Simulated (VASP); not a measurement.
A run of VASP 6.6.1:

The input INCAR:

```
PREC     = Accurate       # precision mode
ENCUT    = 600            # plane-wave cutoff, eV
EDIFF    = 1E-7           # SCF threshold, eV
ISMEAR   = 0              # smearing method
SIGMA    = 0.02           # smearing width, eV
LREAL    = F              # projectors in reciprocal space
LASPH    = T              # aspherical terms in the spheres
NELM     = 100            # most SCF steps
ALGO     = Normal         # electronic algorithm
ISIF     = 3              # what is computed and relaxed
LWAVE    = F              # write WAVECAR
LCHARG   = F              # write CHGCAR
GGA      = PS             # functional
IBRION   = 2              # ionic algorithm
NSW      = 90             # ionic steps
EDIFFG   = -0.005         # ionic threshold
```

The input KPOINTS:

```
regular mesh
0
Gamma
  12 12 6
```

Contents of POSCAR:

```
InP
1.0
    4.1681106500      0.0000000000      0.0000000000
   -2.0840553300      3.6096897100      0.0000000000
    0.0000000000      0.0000000000      6.8399900700
In P
2 2
Direct
    0.6666666700      0.3333333300      0.5001962500
    0.3333333300      0.6666666700      0.0001962500
    0.6666666700      0.3333333300      0.8748047500
    0.3333333300      0.6666666700      0.3748047500
```

Potentials or basis: VASP PAW PBE potentials, release 64 (In_d, P).

Launch:

```console
$ cat potpaw_PBE.64/In_d/POTCAR potpaw_PBE.64/P/POTCAR > POTCAR
$ mpirun -np 1 vasp_std > vasp.out
```

Hardware: 1 thread of Intel(R) Xeon(R) 6975P-C (Granite Rapids) (shared host).

Q: Estimate the wall time of this run.

A: Wall time 3.7 min on 1 thread of Intel(R) Xeon(R) 6975P-C (Granite Rapids), with other jobs on the host, peak memory 0.4 GiB. Counts: scf iterations 39, k points 76, ion steps 3.
